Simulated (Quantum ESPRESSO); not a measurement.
# SrNbO3 (Pm-3m) in Quantum ESPRESSO: notebook, part 2 of 2

Quantum ESPRESSO 7.5. Earlier steps stand in the parts before.

### 3 Phonons, LDA

File pw.in:

```
&CONTROL
  calculation = 'scf'
  prefix = 'pwscf'
  outdir = './tmp'
  pseudo_dir = './pseudo'
  tprnfor = .true.
  tstress = .true.
  disk_io = 'low'
/
&SYSTEM
  ibrav = 0
  nat = 5
  ntyp = 3
  ecutwfc = 52
  ecutrho = 312
  nbnd = 29
  occupations = 'smearing'
  smearing = 'mv'
  degauss = 0.01999163
/
&ELECTRONS
  conv_thr = 1d-09
  electron_maxstep = 120
  mixing_beta = 0.5
/
ATOMIC_SPECIES
Nb    92.9064 Nb.LDA_PW-JTH.UPF
Sr    87.6200 Sr.LDA_PW-JTH.UPF
O     15.9990 O.LDA_PW-JTH.UPF
CELL_PARAMETERS angstrom
   4.0696897567    0.0000000000    0.0000000000
   0.0000000000    4.0696897567    0.0000000000
   0.0000000000    0.0000000000    4.0696897567
ATOMIC_POSITIONS crystal
Nb     0.0000000000    0.0000000000    0.0000000000
Sr     0.5000000000    0.5000000000    0.5000000000
O      0.5000000000    0.0000000000    0.0000000000
O      0.0000000000    0.0000000000    0.5000000000
O      0.0000000000    0.5000000000    0.0000000000
K_POINTS automatic
7 7 7 0 0 0
```

File relax.in:

```
&CONTROL
  calculation = 'vc-relax'
  prefix = 'pwscf'
  outdir = './tmp'
  pseudo_dir = './pseudo'
  tprnfor = .true.
  tstress = .true.
  disk_io = 'low'
  nstep = 40
  forc_conv_thr = 0.0001
  etot_conv_thr = 1d-06
/
&SYSTEM
  ibrav = 0
  nat = 5
  ntyp = 3
  ecutwfc = 52
  ecutrho = 312
  nbnd = 29
  occupations = 'smearing'
  smearing = 'mv'
  degauss = 0.01999163
/
&ELECTRONS
  conv_thr = 1d-09
  electron_maxstep = 120
  mixing_beta = 0.5
/
&IONS
  ion_dynamics = 'bfgs'
/
&CELL
  cell_dynamics = 'bfgs'
  press = 0
  press_conv_thr = 0.2
/
ATOMIC_SPECIES
Nb    92.9064 Nb.LDA_PW-JTH.UPF
Sr    87.6200 Sr.LDA_PW-JTH.UPF
O     15.9990 O.LDA_PW-JTH.UPF
CELL_PARAMETERS angstrom
   4.0696897567    0.0000000000    0.0000000000
   0.0000000000    4.0696897567    0.0000000000
   0.0000000000    0.0000000000    4.0696897567
ATOMIC_POSITIONS crystal
Nb     0.0000000000    0.0000000000    0.0000000000
Sr     0.5000000000    0.5000000000    0.5000000000
O      0.5000000000    0.0000000000    0.0000000000
O      0.0000000000    0.0000000000    0.5000000000
O      0.0000000000    0.5000000000    0.0000000000
K_POINTS automatic
7 7 7 0 0 0
```

File scf2.in:

```
&CONTROL
  calculation = 'scf'
  prefix = 'pwscf'
  outdir = './tmp'
  pseudo_dir = './pseudo'
  tprnfor = .true.
  tstress = .true.
  disk_io = 'low'
/
&SYSTEM
  ibrav = 0
  nat = 5
  ntyp = 3
  ecutwfc = 52
  ecutrho = 312
  nbnd = 29
  occupations = 'smearing'
  smearing = 'mv'
  degauss = 0.01999163
/
&ELECTRONS
  conv_thr = 1d-13
  electron_maxstep = 120
  mixing_beta = 0.5
  startingpot = 'file'
  startingwfc = 'file'
/
ATOMIC_SPECIES
Nb    92.9064 Nb.LDA_PW-JTH.UPF
Sr    87.6200 Sr.LDA_PW-JTH.UPF
O     15.9990 O.LDA_PW-JTH.UPF
CELL_PARAMETERS angstrom
   3.9781410237    0.0000000000    0.0000000000
   0.0000000000    3.9781410237    0.0000000000
   0.0000000000    0.0000000000    3.9781410237
ATOMIC_POSITIONS crystal
Nb     0.0000000000    0.0000000000    0.0000000000
Sr     0.5000000000    0.5000000000    0.5000000000
O      0.5000000000    0.0000000000    0.0000000000
O      0.0000000000    0.0000000000    0.5000000000
O      0.0000000000    0.5000000000    0.0000000000
K_POINTS automatic
7 7 7 0 0 0
```

File ph.in:

```
phonons of SrNbO3
&INPUTPH
  prefix = 'pwscf'
  outdir = './tmp'
  tr2_ph = 1d-18
  fildyn = 'dyn'
  niter_ph = 90
  alpha_mix(1) = 0.4
/
0.0000000000 0.0000000000 0.0000000000
```

File dynmat.in:

```
&INPUT
  fildyn = 'dyn'
  asr = 'crystal'
  filout = 'dynmat.disp'
  fileig = 'dynmat.eig'
/
```

Potentials or basis: JTH 2.0 LDA.

Run with:

```
OMP_NUM_THREADS=1 pw.x -in pw.in > pw.out
OMP_NUM_THREADS=1 pw.x -in relax.in > relax.out
OMP_NUM_THREADS=1 pw.x -in scf2.in > scf2.out
OMP_NUM_THREADS=1 ph.x -in ph.in > ph.out
OMP_NUM_THREADS=1 dynmat.x -in dynmat.in > dynmat.out
```

pw.out:

```text
This program is part of the open-source Quantum ESPRESSO suite
     for quantum simulation of materials; please cite
         "P. Giannozzi et al., J. Phys.:Condens. Matter 21 395502 (2009);
         "P. Giannozzi et al., J. Phys.:Condens. Matter 29 465901 (2017);
         "P. Giannozzi et al., J. Chem. Phys. 152 154105 (2020);
     in publications or presentations arising from this work. More details at

     file Nb.LDA_PW-JTH.UPF: wavefunction(s)  5S 5P 4D 0D renormalized
     file Sr.LDA_PW-JTH.UPF: wavefunction(s)  5S 0P 4D 0D renormalized
     file O.LDA_PW-JTH.UPF: wavefunction(s)  0S 2P 0P renormalized
     Message from routine setup:
     using ibrav=0 with symmetry is DISCOURAGED, use correct ibrav instead

     G-vector sticks info
     --------------------
     sticks:   dense  smooth     PW     G-vecs:    dense   smooth      PW
     Sum        1473     973    293                42379    22983    3743

     Using Slab Decomposition

     bravais-lattice index     =            0
     lattice parameter (alat)  =       7.6906  a.u.
     unit-cell volume          =     454.8629 (a.u.)^3
     number of atoms/cell      =            5
     number of atomic types    =            3
     number of electrons       =        41.00
     number of Kohn-Sham states=           29
     kinetic-energy cutoff     =      52.0000  Ry
     charge density cutoff     =     312.0000  Ry
     scf convergence threshold =      1.0E-09
     mixing beta               =       0.5000
     number of iterations used =            8  plain     mixing
     Exchange-correlation= SLA PW NOGX NOGC
                           (   1   4   0   0   0   0   0)

     celldm(1)=   7.690599  celldm(2)=   0.000000  celldm(3)=   0.000000
     celldm(4)=   0.000000  celldm(5)=   0.000000  celldm(6)=   0.000000

     crystal axes: (cart. coord. in units of alat)
               a(1) = (   1.000000   0.000000   0.000000 )
               a(2) = (   0.000000   1.000000   0.000000 )
               a(3) = (   0.000000   0.000000   1.000000 )

     reciprocal axes: (cart. coord. in units 2 pi/alat)
               b(1) = (  1.000000  0.000000  0.000000 )
               b(2) = (  0.000000  1.000000  0.000000 )
               b(3) = (  0.000000  0.000000  1.000000 )

     PseudoPot. # 1 for Nb read from file:
     Nb.LDA_PW-JTH.UPF
     Pseudo is Projector augmented-wave + core cor, Zval = 13.0
[... 48 lines left out ...]
         2        Sr     tau(   2) = (   0.5000000   0.5000000   0.5000000  )
         3        O      tau(   3) = (   0.5000000   0.0000000   0.0000000  )
         4        O      tau(   4) = (   0.0000000   0.0000000   0.5000000  )
         5        O      tau(   5) = (   0.0000000   0.5000000   0.0000000  )

     number of k points=    20  Marzari-Vanderbilt smearing, width (Ry)=  0.0200
                       cart. coord. in units 2pi/alat
        k(    1) = (   0.0000000   0.0000000   0.0000000), wk =   0.0058309
        k(    2) = (   0.0000000   0.0000000   0.1428571), wk =   0.0349854
        k(    3) = (   0.0000000   0.0000000   0.2857143), wk =   0.0349854
        k(    4) = (   0.0000000   0.0000000   0.4285714), wk =   0.0349854
        k(    5) = (   0.0000000   0.1428571   0.1428571), wk =   0.0699708
        k(    6) = (   0.0000000   0.1428571   0.2857143), wk =   0.1399417
[... 12 lines left out ...]
        k(   19) = (   0.2857143   0.4285714   0.4285714), wk =   0.1399417
        k(   20) = (   0.4285714   0.4285714   0.4285714), wk =   0.0466472

     Dense  grid:    42379 G-vectors     FFT dimensions: (  45,  45,  45)

     Smooth grid:    22983 G-vectors     FFT dimensions: (  36,  36,  36)

     Check: negative core charge=   -0.000006

     Initial potential from superposition of free atoms

     starting charge      40.9740, renormalised to      41.0000
     Starting wfcs are   60 randomized atomic wfcs

     Self-consistent Calculation

     iteration #  1     ecut=    52.00 Ry     beta= 0.50
     Davidson diagonalization with overlap
     ethr =  1.00E-02,  avg # of iterations =  2.0

     total energy              =    -701.00240180 Ry
     estimated scf accuracy    <       1.89420426 Ry
[... 71 lines left out ...]
     iteration # 12     ecut=    52.00 Ry     beta= 0.50
     Davidson diagonalization with overlap
     ethr =  6.50E-12,  avg # of iterations =  3.5

     End of self-consistent calculation

          k = 0.0000 0.0000 0.0000 (  2897 PWs)   bands (ev):

   -43.8931 -23.6155 -20.1239 -20.1239 -20.1239  -7.4934  -6.9304  -6.9304
    -5.6123  -5.6123  -5.6123   6.9853   6.9853   6.9853   8.0614   8.0614
     8.0614   8.6870   8.6870   8.6870  11.4532  11.4532  11.4532  14.0826
    14.3127  14.3127  15.4843  15.4843  17.5242
[... 129 lines left out ...]
   -43.8866 -23.5825 -20.2454 -20.2451 -20.2451  -6.3419  -6.1992  -6.1992
    -5.7276  -5.7276  -5.5995   4.8237   4.8237   5.1489   5.3993   5.4864
     5.4864   8.9979   8.9979   9.0705  14.8732  14.9937  14.9937  15.8616
    15.8616  15.9831  18.0356  18.1310  18.1310

     the Fermi energy is    12.5664 ev

!    total energy              =    -701.73898133 Ry
     total all-electron energy =      -701.738981 Ry
     estimated scf accuracy    <          9.0E-10 Ry
     smearing contrib. (-TS)   =       0.00064047 Ry
     internal energy E=F+TS    =    -701.73962180 Ry

     The total energy is F=E-TS. E is the sum of the following terms:
     one-electron contribution =     -62.11632667 Ry
     hartree contribution      =      59.50833488 Ry
     xc contribution           =     -48.60057748 Ry
     ewald contribution        =    -215.66502317 Ry
     one-center paw contrib.   =    -434.86602936 Ry

     convergence has been achieved in  12 iterations

     Forces acting on atoms (cartesian axes, Ry/au):

     atom    1 type  1   force =     0.00000000    0.00000000    0.00000000
     atom    2 type  2   force =     0.00000000    0.00000000    0.00000000
     atom    3 type  3   force =     0.00000000    0.00000000    0.00000000
     atom    4 type  3   force =     0.00000000    0.00000000    0.00000000
     atom    5 type  3   force =     0.00000000    0.00000000    0.00000000

     Total force =     0.000000     Total SCF correction =     0.000000

     Computing stress (Cartesian axis) and pressure

          total   stress  (Ry/bohr**3)                   (kbar)     P=     -120.33
  -0.00081798   0.00000000   0.00000000         -120.33        0.00        0.00
   0.00000000  -0.00081798   0.00000000            0.00     -120.33        0.00
   0.00000000   0.00000000  -0.00081798            0.00        0.00     -120.33

=------------------------------------------------------------------------------=
   JOB DONE.
=------------------------------------------------------------------------------=
```

relax.out:

```text
This program is part of the open-source Quantum ESPRESSO suite
     for quantum simulation of materials; please cite
         "P. Giannozzi et al., J. Phys.:Condens. Matter 21 395502 (2009);
         "P. Giannozzi et al., J. Phys.:Condens. Matter 29 465901 (2017);
         "P. Giannozzi et al., J. Chem. Phys. 152 154105 (2020);
[... 1917 lines left out ...]
   0.00000000   0.00000163   0.00000000            0.00        0.24        0.00
   0.00000000   0.00000000   0.00000163            0.00        0.00        0.24

=------------------------------------------------------------------------------=
   JOB DONE.
=------------------------------------------------------------------------------=
```

scf2.out:

```text
This program is part of the open-source Quantum ESPRESSO suite
     for quantum simulation of materials; please cite
         "P. Giannozzi et al., J. Phys.:Condens. Matter 21 395502 (2009);
         "P. Giannozzi et al., J. Phys.:Condens. Matter 29 465901 (2017);
         "P. Giannozzi et al., J. Chem. Phys. 152 154105 (2020);
[... 331 lines left out ...]
   0.00000000   0.00000163   0.00000000            0.00        0.24        0.00
   0.00000000   0.00000000   0.00000163            0.00        0.00        0.24

=------------------------------------------------------------------------------=
   JOB DONE.
=------------------------------------------------------------------------------=
```

Run time: 47 min. Hardware: 1 thread of Intel Xeon at 2.50GHz (Skylake/Cascade Lake), shared host; peak memory 0.24 GiB.

What came out:

* Free energy: -9547.8096 eV
* Relaxed volume: 12.59 Å³/atom
* Relaxed cell: a = 3.978 Å, b = 3.978 Å, c = 3.978 Å, α = 90.00°, β = 90.00°, γ = 90.00°
* Space group after relaxing (to 0.05 Å): Pm-3m (No. 221)
* Pressure after relaxing: 0.0 GPa
* Band gap on the k mesh: none (metal or under the smearing width)
* Highest phonon frequency at Γ: 657 cm⁻¹

Step by step:
```tsv
step	energy change (eV)	largest force (eV/Å)	pressure (GPa)	volume (Å³)
1	0.0000	0.0000	-12.03	67.40
2	-0.1761	0.0000	-1.27	63.35
3	-0.1777	0.0000	0.16	62.91
4	-0.1777	0.0000	0.00	62.96
5	-0.1777	0.0000	0.00	62.96
```

Final structure:
```
Nb Sr O
1.0
     3.97814    0.00000    0.00000
     0.00000    3.97814    0.00000
     0.00000    0.00000    3.97814
Nb Sr O
1 1 3
Direct
  0.00000 0.00000 0.00000
  0.50000 0.50000 0.50000
  0.50000 0.00000 0.00000
  0.00000 0.00000 0.50000
  0.00000 0.50000 0.00000
```

Levels at points of the mesh, in eV from the Fermi level:
```csv
k point,band 17,band 18,band 19,band 20,band 21,band 22,band 23,band 24
"(0.00, 0.00, 0.00)",-4.85,-4.05,-4.05,-4.05,-1.23,-1.23,-1.23,1.60
```

Phonon frequencies in cm⁻¹ (negative: imaginary):
```
              q point                                            frequencies
(0.000, 0.000, 0.000)  -2 -2 -2 94 94 94 297 297 297 370 370 370 657 657 657
```

Optical modes at Γ, degenerate ones joined:
```
cm⁻¹  components  symmetry  active in
  94           3       T1u         IR
 297           3       T2u     silent
 370           3       T1u         IR
 657           3       T1u         IR
```

Caveat: the mesh is thin for the phonons of a metal; an odd number of electrons without spin polarisation forces a metal; a magnetic or distorted state may lie lower.
